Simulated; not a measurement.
The system is IrO2.

```
CELL_PARAMETERS angstrom
4.90337 0.00000 0.00000
0.00000 4.90337 0.00000
0.00000 0.00000 4.90337
ATOMIC_POSITIONS crystal
Ir 0.00000 0.00000 0.00000
Ir 0.00000 0.50000 0.50000
Ir 0.50000 0.00000 0.50000
Ir 0.50000 0.50000 0.00000
O 0.34987 0.34987 0.34987
O 0.65013 0.84987 0.15013
O 0.15013 0.65013 0.84987
O 0.84987 0.15013 0.65013
O 0.65013 0.65013 0.65013
O 0.34987 0.15013 0.84987
O 0.84987 0.34987 0.15013
O 0.15013 0.84987 0.34987
```

Measurements of this composition are mostly on another form, of space group No. 136.

Base run:

* Program: an electronic-structure code
* Functional: PBEsol
* Potentials or basis: built-in PAW
* Cutoff: 420 eV (not typed: the program's choice for these potentials)
* k mesh: 5 × 5 × 5
* Occupations: fermi-dirac, width 0.05 eV
* Spin: no spin polarisation
* Hubbard terms: Ir d U = 8 eV

Its results: band gap on the k mesh none (metal or under the smearing width); pressure -0.4 GPa; largest force 0.328 eV/Å.

**Question.** After a change of settings the same cell gave: band gap on the k mesh none (metal or under the smearing width); pressure -6.6 GPa; largest force 0.029 eV/Å. Which change was it?
A. hubbard terms from Ir d U = 8 eV to Ir d U = 5 eV
B. hubbard terms from Ir d U = 8 eV to Ir d U = 3 eV
C. hubbard terms from Ir d U = 8 eV to none; hubbard projectors from ortho-atomic (the default) to none

**Answer.** B.

Caveats: U without spin polarisation on a metal has little footing; the PAW data sets come from PBE, with cores solved anew for the run's functional, which leaves a small shift of forces and pressure.

Runs at the PBE level aren't shown here.

Wall times with 12 atoms in the input: PBEsol single point, 1.9 s; PBEsol+U single point (6 runs), 2.9 to 3.5 s each. They ran on 4 threads of Arm Neoverse V1. Launch command: `dft run input.yaml --threads 4 --pin off --max-ram 11264MiB --backend cpu --events-out ev --progress --plain --runs-dir out`. Each time covers all that its run computed. The hosts were shared with other jobs. The program was a development build.
